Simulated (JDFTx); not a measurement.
# CaF2 under changes of volume

One of the cells (14.167 Å³/atom); the others are scaled copies at fixed shape and fractional positions:

```
Ca F
1.0
     3.74957    0.00000    0.00000
     0.00000    3.74957    0.00000
     0.00000    0.00000    3.02289
Ca F
1 2
Direct
  0.00000 0.00000 0.50000
  0.50000 0.00000 0.00000
  0.00000 0.50000 0.00000
```

The cell comes from a database or a generator and needn't be the stable form of this composition.

* Program: JDFTx 1.7.0 (patched build)
* Functional: PBEsol
* Potentials or basis: PseudoDojo-SR-PBEsol-0.4.1-standard with smoothed tails
* Cutoff: 1143 eV
* Density cutoff: 9143 eV
* k mesh: 7 × 7 × 9
* Occupations: fermi-dirac, width 0.05 eV
* Spin: no spin polarisation

| volume (Å³/atom) | energy over the lowest point (meV/atom) | pressure (GPa) |
| --- | --- | --- |
| 13.317 | 0.00 | 0.5 |
| 13.600 | 0.58 | -1.2 |
| 13.883 | 4.07 | -2.7 |
| 14.167 | 10.14 | -4.1 |
| 14.450 | 18.52 | -5.3 |
| 14.733 | 28.93 | -6.4 |
| 15.017 | ? | ? |

Q: What does the run at 15.017 Å³/atom give?

A: Energy over the lowest point 41.16 meV/atom; pressure -7.4 GPa.

Worked out: A Birch-Murnaghan fit of order 3 (a polynomial in V^(-2/3)) to the other rows has its minimum at 13.40 Å³/atom with B0 = V·E''(V) = 84 GPa and B' = 4.5 at fixed shape and positions, which overstates the stiffness. It gives 41.22 meV/atom at 15.017 Å³/atom, against the run's 41.16, and -dE/dV = -7.4 GPa, against -7.4.

Energies are extrapolated to zero smearing.

Cost: 7 timed runs behind this (PBEsol equation of state; inputs of 3 atoms) took 80 to 87 s of wall time each (median 83 s), on one thread of Intel Xeon 6975P-C (Granite Rapids). Launch command: `jdftx -c 1 -i CaF2.in -o CaF2.out`. The hosts were shared with other jobs, which can slow a run.
